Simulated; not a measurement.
## BaTiO3: the effect of functional

The system is BaTiO3.

```
Ba Ti O
1.0
     2.82737    1.63238    2.31839
    -2.82737    1.63238    2.31839
     0.00000   -3.26476    2.31839
Ba Ti O
1 1 3
Direct
  0.00000 0.00000 0.00000
  0.48450 0.48450 0.48450
  0.50860 0.01750 0.50860
  0.01750 0.50860 0.50860
  0.50860 0.50860 0.01750
```

Alike in all runs:

```yaml
Program: an electronic-structure code
Task: band structure
Potentials_or_basis: all-electron LAPW, scalar-relativistic
Cutoff: 408 eV (chosen from the basis error)
Basis_error_allowed: 0.002 eV/atom
k_mesh: 7 × 7 × 7
Occupations: fermi-dirac, width 0.05 eV
Spin: no spin polarisation
```

| functional | gap on the mesh (eV) | pressure (GPa) | largest force (eV/Å) |
| --- | --- | --- | --- |
| PBEsol | 2.45 | -1.2 | 0.14 |
| LDA | 2.41 | -5.9 | 0.16 |
| r2SCAN | ? | ? | ? |

What does the run with functional r2SCAN give?

gap on the mesh 2.85 eV; pressure 1.8 GPa; largest force 0.13 eV/Å.

Caveats: spin-orbit coupling is left out, which moves the levels of the heavy elements.

A k mesh can miss the band edges.

Wall times with 5 atoms in the input: PBEsol band structure, 47 s; LDA band structure, 48 s; r2SCAN band structure, 52 s. They ran on 4 threads of Intel Xeon at 2.5 GHz (Skylake/Cascade Lake). The times give a sense of scale, and aren't a controlled comparison. The hosts were shared with other jobs. The program was a development build.
